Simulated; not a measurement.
PbZrO3 (Pm-3m) from a database of computed structures, relaxed with r2SCAN. Space group Pm-3m (No. 221), cubic; a = 4.160 Å in the conventional setting, 14.39 Å³ an atom. Zr is surrounded by 6 O at 2.08 Å; Pb is surrounded by 12 O at 2.94 Å; O is surrounded by 2 Zr at 2.08 Å and 4 Pb at 2.94 Å.

The axes x, y and z are those of this cell:
```
Zr Pb O
1.0
     4.15953    0.00000    0.00000
     0.00000    4.15953    0.00000
     0.00000    0.00000    4.15953
Zr Pb O
1 1 3
Cartesian
  0.0000 0.0000 0.0000
  2.0798 2.0798 2.0798
  2.0798 0.0000 0.0000
  0.0000 0.0000 2.0798
  0.0000 2.0798 0.0000
```

Unstrained: With PBE the valence top lies at M and the conduction bottom at X, 2.391 eV higher; the smallest vertical gap, at X, is 2.449 eV. r2SCAN gives an indirect gap of 2.851 eV, from M to X; the least direct gap is 2.884 eV at X. HSE06 gives a direct gap of 3.482 eV at X. Meshes: PBE 6×6×6, r2SCAN 6×6×6, HSE06 4×4×4. Strains are changes of length per length, and xy shears are angles. After each strain the atoms were relaxed again with r2SCAN within the symmetry that the strain leaves, so tilts or polar shifts that break it weren't tested; points keep the names that they have in the unstrained zone. Calculated for a static, non-magnetic cell.

Task: Apply epitaxial +4.3 % in the xy plane, free normal strain -2.15 %. How far does the gap move, against the unstrained cell?

Result: PBE: the gap goes from 2.391 to 1.899 eV (-0.492 eV); the M points, equivalent before, split by 130 meV, and the valence top lies at those like (0, 1/2, 1/2); the X points, equivalent before, split by 377 meV, and the conduction bottom lies at those like (0, 0, 1/2). r2SCAN: the gap goes from 2.851 to 2.339 eV (-0.512 eV); the M points, equivalent before, split by 124 meV, and the valence top lies at those like (0, 1/2, 1/2); the X points, equivalent before, split by 375 meV, and the conduction bottom lies at those like (0, 0, 1/2). HSE06: the gap goes from 3.482 to 3.016 eV (-0.466 eV). The r2SCAN energy rises by 52.7 meV an atom.

Task: Apply xy shear, engineering strain (angle) -4.21 %. How far does the gap move, against the unstrained cell?

Result: PBE: the gap goes from 2.391 to 2.285 eV (-0.106 eV); the X points, equivalent before, split by 81 meV, and the conduction bottom lies at those like (0, 0, 1/2). r2SCAN: the gap goes from 2.851 to 2.742 eV (-0.109 eV); the X points, equivalent before, split by 82 meV, and the conduction bottom lies at those like (0, 0, 1/2). HSE06: the gap goes from 3.482 to 3.389 eV (-0.093 eV); it turns from direct (X) to indirect (X → X [(0, 0, 1/2)]); the X points, equivalent before, split by 80 meV, and the conduction bottom lies at those like (0, 0, 1/2); least and direct gap lie within 0.04 eV, so its kind isn't settled. The r2SCAN energy rises by 5.6 meV an atom.

Task: Estimate what isotropic -5.14 % on every length does to the gap.

Result: PBE: the gap goes from 2.391 to 2.464 eV (+0.073 eV); it turns from indirect (M → X) to direct (X). r2SCAN: the gap goes from 2.851 to 2.915 eV (+0.064 eV); it turns from indirect (M → X) to direct (X); least and direct gap lie within 0.04 eV, so its kind isn't settled. HSE06: the gap goes from 3.482 to 3.434 eV (-0.048 eV). The r2SCAN energy rises by 217.1 meV an atom.

Spin-orbit coupling is left out; in compounds of Pb, Bi, Tl or Hg it can lower a gap by up to about 1 eV, split its edges or invert the bands.

The meshes of the hybrids are coarse, so their gaps aren't converged to the digits shown.

Wall time of the runs with 5 atoms in the input: PBE single point (4 runs), 1.1 to 2.1 s each; r2SCAN single point (4 runs), 2.4 to 4.6 s each; HSE06 single point (4 runs), 35 to 52 s each. They ran on 4 threads of Intel Xeon Platinum 8259CL (Skylake/Cascade Lake). Launch command: `dft run input.yaml --threads 4 --pin off --max-ram 4608MiB --backend cpu --events-out ev --progress --plain --runs-dir out`. The times give a sense of scale, and aren't a controlled comparison. The hosts were shared with other jobs. The program was a development build.
